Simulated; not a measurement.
SnAs:

```
Sn As
1.0
     0.00000    2.84050    2.84050
     2.84050    0.00000    2.84050
     2.84050    2.84050    0.00000
Sn As
1 1
Direct
  0.00000 0.00000 0.00000
  0.50000 0.50000 0.50000
```

| Property | Result |
| --- | --- |
| Program | unnamed code |
| Task | single point |
| Functional | PBEsol |
| Potentials or basis | all-electron LAPW, scalar-relativistic |
| Cutoff | 228 eV (chosen from the basis error) |
| Basis error allowed | 0.001 eV/atom |
| k mesh | 8 × 8 × 8 |
| Occupations | fermi-dirac, width 0.05 eV |
| Spin | no spin polarisation |

On this cell: pressure 1.4 GPa; largest force zero by symmetry; band gap on the k mesh none (metal or under the smearing width).

The same run follows on a disturbed copy (atoms moved at random, drawn with an rms of 0.05 Å):

```xyz
2
Lattice="0.0000 2.8405 2.8405 2.8405 0.0000 2.8405 2.8405 2.8405 0.0000" Properties=species:S:1:pos:R:3 pbc="T T T"
Sn   -0.0052    0.0232    0.0349
As    2.8040    2.8376    2.8479
```

**Question.** What does the disturbed cell give?

**Answer.** The energy (extrapolated to zero smearing) moves by +1.0 meV/atom; pressure 1.4 GPa; largest force 0.084 eV/Å; band gap on the k mesh none (metal or under the smearing width).

Forces on the atoms (eV/Å):
```
Sn  -0.054 -0.045 -0.047
As   0.054  0.045  0.047
```

Timing: of two timed runs behind this (PBEsol single point; inputs of 2 atoms), the shorter took 8.4 s of wall time and the longer 1.7 min, on one thread of Arm Neoverse V1. Launch command: `dft run input.yaml --threads 1 --pin off --max-ram 3072MiB --backend cpu --events-out ev --progress --plain --runs-dir out`. The hosts were shared with other jobs. The program was a development build.
